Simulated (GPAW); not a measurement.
A run of GPAW 26.7.0 is set up as follows.

run.py

```python
from ase.calculators.mixing import SumCalculator
from ase.eos import EquationOfState
from ase.io import Trajectory, read
from ase.units import GPa
from dftd3.ase import DFTD3
from gpaw import GPAW, PW

atoms = read('TlCl.xyz')

traj = Trajectory('eos.traj', 'w')
volumes, energies = [], []
for x in [0.94, 0.96, 0.98, 1.0, 1.02, 1.04, 1.06]:
    a = atoms.copy()
    a.set_cell(atoms.cell * x**(1 / 3), scale_atoms=True)
    calc = GPAW(mode=PW(600),
                xc='M06-L',
                kpts={'size': (6, 6, 6), 'gamma': True},
                occupations={'name': 'fermi-dirac', 'width': 0.05},
                nbands=19,
                convergence={'density': 1e-05, 'energy': 1e-05},
                maxiter=150,
                txt=f'eos-{x:.2f}.txt')
    a.calc = SumCalculator([calc, DFTD3(method='m06l', damping='d3zero')])
    energies.append(a.get_potential_energy())
    volumes.append(a.get_volume())
    p = -a.get_stress()[:3].mean() / GPa
    calc.write(f'eos-{x:.2f}.gpw')
    traj.write(a)
    print(f'{x:.2f} {volumes[-1]:10.4f} A^3 {energies[-1]:14.6f} eV {p:9.3f} GPa', flush=True)

v0, e0, B = EquationOfState(volumes, energies, eos='birchmurnaghan').fit()
print(f'V0 = {v0:.4f} A^3, E0 = {e0:.6f} eV, B0 = {B / GPa:.2f} GPa')
```

File TlCl.xyz:

```xyz
2
Lattice="3.8340000000 0.0000000000 0.0000000000 0.0000000000 3.8340000000 0.0000000000 0.0000000000 0.0000000000 3.8340000000" Properties=species:S:1:pos:R:3 pbc="T T T"
Tl     0.0000000000      0.0000000000      0.0000000000
Cl     1.9170000000      1.9170000000      1.9170000000
```

Potentials or basis: GPAW PAW data sets (gpaw-data 1.2.1), pw.

The run is started by

```console
$ OMP_NUM_THREADS=1 python run.py
```

Problem. What does it give for the equilibrium volume?

Solution. 28.34 Å³/atom (rough: see the caveat).

Problem. Estimate the bulk modulus.

Solution. 30 GPa (rough).

Energy against volume, from the lowest point:
| volume (Å³/atom) | energy (meV/atom) |
| --- | --- |
| 26.488 | 13.76 |
| 27.052 | 6.06 |
| 27.615 | 1.69 |
| 28.179 | 0.00 |
| 28.743 | 0.47 |
| 29.306 | 2.34 |
| 29.870 | 6.32 |

Caveat: the fit is doubtful: noisy points or a state that changes with volume; the PAW data sets were made with another functional, which shifts forces and pressure a little. The run has no spin-orbit coupling, so splittings on Tl are missing.

Time and hardware: a run of the M06-L+D3 equation of state behind this (2 atoms in its input) took 7.6 min on one thread of Arm Neoverse V1. The host was shared with other jobs.
